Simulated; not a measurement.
**Sr₂N**

```xyz
3
Lattice="1.8811 1.0861 6.5297 -1.8811 1.0861 6.5297 0.0000 -2.1721 6.5297" Properties=species:S:1:pos:R:3 pbc="T T T"
Sr    0.0000    0.0000    5.1695
Sr    0.0000    0.0000   14.4195
N     0.0000    0.0000    0.0000
```

Atoms are numbered in the order listed.

Conventional cell: a = 3.762 Å, b = 3.762 Å, c = 19.589 Å, α = 90.00°, β = 90.00°, γ = 120.00°. Sr (atom 1) has 3 N at 2.56 Å as nearest neighbours. N (atom 3) is surrounded by 6 Sr at 2.56 Å.

The cell is COD entry 1535927, as deposited and not checked against the literature; nothing was relaxed.

All numbers are computed: DFT, PBE, all-electron LAPW, scalar-relativistic; DFT, PBE, PAW with the program's default frozen-core files, scalar-relativistic.

For LAPW: a Γ-centred 8×8×8 k mesh, Fermi–Dirac smearing of 0.03 eV, basis error target 1 meV/atom, no spin polarisation. PAW takes a cutoff of 420 eV at this cell. The runs share mesh, smearing and spin set-up. Values come from LAPW unless marked.

```
Stress xx, yy, zz (compression positive)          : 3.04, 3.04, 4.14 GPa
Pressure at this cell                             : 3.41 GPa
Density of states at the Fermi level (0.2 eV bin) : 1.11 states/eV per cell
Band gap                                          : none: with an odd electron count and no spin polarisation the bands can't all be full, a metal in this set-up (spin order or a larger cell could open a gap)
Bader charges (from the PAW run)                  : Sr1 +0.95, N3 -1.90 e
Volume per atom                                   : 26.68 Å³
```

(1) Löwdin charges (with 0.79 e of the cell spilling out of the atomic basis, so their sizes and signs hang on that basis): what does the calculation give?

(2) Give the computed value. Largest force.

Answers

(1) Sr1 1.28, N3 -1.77 e.

(2) 0.029 eV/Å on Sr1.

Run times: of two timed runs behind this (inputs of 3 atoms), the shorter needed 23 s of wall time and the longer 44 s, on one thread (processor not recorded). The program was a development build.
